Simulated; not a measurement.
## How much do the gradients of K₂ZnCl₄ depend on the method?

Cell: an entry of the Crystallography Open Database (COD; perhaps a calculated or model structure), its atoms then relaxed with PBE in this cell.

Space group Pnma (No. 62); a = 9.0460, b = 6.8820, c = 12.5790 Å.

```csv
site,Wyckoff,site symmetry,x,y,z
K1,4c,.m.,0.6213,0.7500,0.5735
K5,4c,.m.,0.4753,0.7500,0.1768
Zn,4c,.m.,0.2194,0.7500,0.5711
Cl13,8d,1,0.3301,0.0084,0.6487
Cl21,4c,.m.,0.9713,0.7500,0.5840
Cl25,4c,.m.,0.3042,0.7500,0.3997
```

One atom of each set is listed.

First run. Level of theory: DFT, PBE, plane waves and PAW, scalar-relativistic, 420 eV cutoff, Γ-centred 3×4×3 k-points, Fermi–Dirac smearing 0.02 eV.

| site | V_zz (10²¹ V/m²) | η |
| --- | --- | --- |
| K1 | 0.65 | 0.80 |
| K5 | -1.19 | 0.93 |
| Zn | -1.40 | 0.36 |
| Cl13 | 10.20 | 0.18 |
| Cl21 | 12.30 | 0.01 |
| Cl25 | 10.36 | 0.07 |

Second run. The same atoms and settings, except that the functional is r2SCAN and the cutoff is 500 eV.

(1) What does the second run give?

Results:

(1) 

```json
{"site": "K1", "V_zz": "0.70", "η": "0.83", "change of V_zz": "+0.05"}
{"site": "K5", "V_zz": "-1.27", "η": "0.96", "change of V_zz": "-0.08"}
{"site": "Zn", "V_zz": "-1.43", "η": "0.36", "change of V_zz": "-0.03"}
{"site": "Cl13", "V_zz": "9.39", "η": "0.18", "change of V_zz": "-0.81"}
{"site": "Cl21", "V_zz": "11.26", "η": "0.01", "change of V_zz": "-1.04"}
{"site": "Cl25", "V_zz": "9.55", "η": "0.10", "change of V_zz": "-0.81"}
```

The largest change of V_zz is on Cl21, from 12.30 to 11.26. In per cent, |V_zz| changes by +7 to +8 on K, +2 on Zn, -8 on Cl (all sites that start above 0.5).

For the second run: With these PAW files V_zz is typically within 2 to 3 % of all-electron values, but misses above 10 % occur on Zn.

Of two timed runs behind this (inputs of 28 atoms), the shorter needed 3.9 min of wall time and the longer 7.2 min, on one thread of Arm Neoverse V2. Launch command: `dft run input.yaml --threads 1 --pin off --max-ram 3072MiB --backend cpu --events-out ev --progress --plain --runs-dir out`. The hosts were shared with other jobs. The program was a development build.
